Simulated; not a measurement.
**SO2 (Aea2): zero-pressure volume and bulk modulus with r²SCAN + rVV10**

The task here is to estimate one member of a computed series from the others.

Computed with an electronic-structure code (DFT r²SCAN + rVV10, scalar-relativistic, plane waves, PAW, unless a step's input says otherwise).

1 further run of the same task is left out (set aside as unsound or not needed). Runs told in other sessions of the task aren't counted.

### The structure to begin with

It takes space group Aea2 (No. 41, orthorhombic). The conventional cell has a = 6.075 Å, b = 5.919 Å, c = 6.157 Å, α = 90.00°, β = 90.00°, γ = 90.00°. S (site symmetry 2) is surrounded by 2 O at 1.46 Å. Around O (site symmetry 1) lie 1 S at 1.46 Å.

Structure file:

```cif
data_structure
_symmetry_space_group_name_H-M 'P 1'
_symmetry_Int_Tables_number 1
_cell_length_a 6.0746
_cell_length_b 4.2704
_cell_length_c 4.2704
_cell_angle_alpha 87.738
_cell_angle_beta 90.000
_cell_angle_gamma 90.000
_cell_volume 110.69
loop_
_atom_site_label
_atom_site_type_symbol
_atom_site_fract_x
_atom_site_fract_y
_atom_site_fract_z
_atom_site_occupancy
S1 S 0.00000 0.99600 0.99600 1
S2 S 0.50000 0.49600 0.49600 1
O1 O 0.13912 0.27341 0.96658 1
O2 O 0.86088 0.96658 0.27341 1
O3 O 0.36088 0.77341 0.46658 1
O4 O 0.63912 0.46658 0.77341 1
```

An earlier run on this cell at PBE gave 1.18 GPa at 18.449 Å³/atom (4×6×6 mesh), gap on the mesh 2.63 eV.

The first run:

File input.yaml:

```yaml
crystal:
  lattice:
    - [6.0745785542, 0.0, 0.0]
    - [0.0, 2.9594319538, 3.0786405197]
    - [0.0, -2.9594319538, 3.0786405197]
  atoms:
    - { symbol: S, position: [0.0, -0.0039989507, -0.0039989507] }
    - { symbol: S, position: [0.5, 0.4960010493, 0.4960010493] }
    - { symbol: O, position: [0.1391230717, 0.2734141077, 0.9665848431] }
    - { symbol: O, position: [0.8608769283, 0.9665848431, 0.2734141077] }
    - { symbol: O, position: [0.3608769283, 0.7734141077, 0.4665848431] }
    - { symbol: O, position: [0.6391230717, 0.4665848431, 0.7734141077] }
basis:
  ecutwfc: 500
  ecutrho_ratio: 4
kpoints:
  mp_grid: { grid: [4, 6, 6] }
hamiltonian:
  xc: r2scan
  dispersion: rvv10
scf:
  occupations: { method: gaussian, width: 0.05 }
output:
  forces: true
  stress: true
  eigenvalues: true
relax:
  f_tol: 0.02
  max_steps: 40
  cell: { stress_tol: 0.2, fix: [volume] }
```

Started as:

```bash
$ dft run input.yaml --threads 4 --pin off --max-ram 8192MiB --backend cpu --events-out ev --progress --plain --runs-dir out
```

Steps of the session up to this table: At the given cell; Stepping to 18.363 Å³/atom; Stepping to 16.527 Å³/atom; Stepping to 17.009 Å³/atom; Stepping to 16.956 Å³/atom; Volume × 0.98 of the new zero; Volume × 1.02 of the new zero; Volume × 0.96 of the new zero; Volume × 1.04 of the new zero.

One of the session's tables, all rows but one given; the rest of the session is left out.

It belongs to the step «Energy and pressure against volume». 

| volume (Å³/atom) | energy (meV/atom) | pressure (GPa) |
| --- | --- | --- |
| 16.278 | 1.12 | 0.55 |
| 16.617 | ? | ? |
| 16.956 | 0.00 | 0.00 |
| 17.295 | 0.23 | -0.22 |
| 17.634 | 0.87 | -0.40 |

Q: Estimate the row for volume (Å³/atom) = 16.617 from the others.

Worked estimate for «energy (meV/atom)». A straight line through the neighbours (16.278, 1.12) and (16.956, 0.00) gives 1.12 + (0.00 − 1.12) × (16.617 − 16.278) / (16.956 − 16.278) = 0.56; a parabola fitted to 3 rows on both sides gives 0.30.

As computed: energy (meV/atom): 0.27; pressure (GPa): 0.24. In «energy (meV/atom)» the line misses by +0.29 and the parabola by +0.03.

Time and hardware: 10 of the runs behind this (inputs of 6 atoms) needed 21 to 49 s of wall time each (median 39 s), on 4 threads of Arm Neoverse V1. Of these: PBE fixed-volume relaxation, 21 s. The hosts were shared, so the times are rough. The program was a development build.
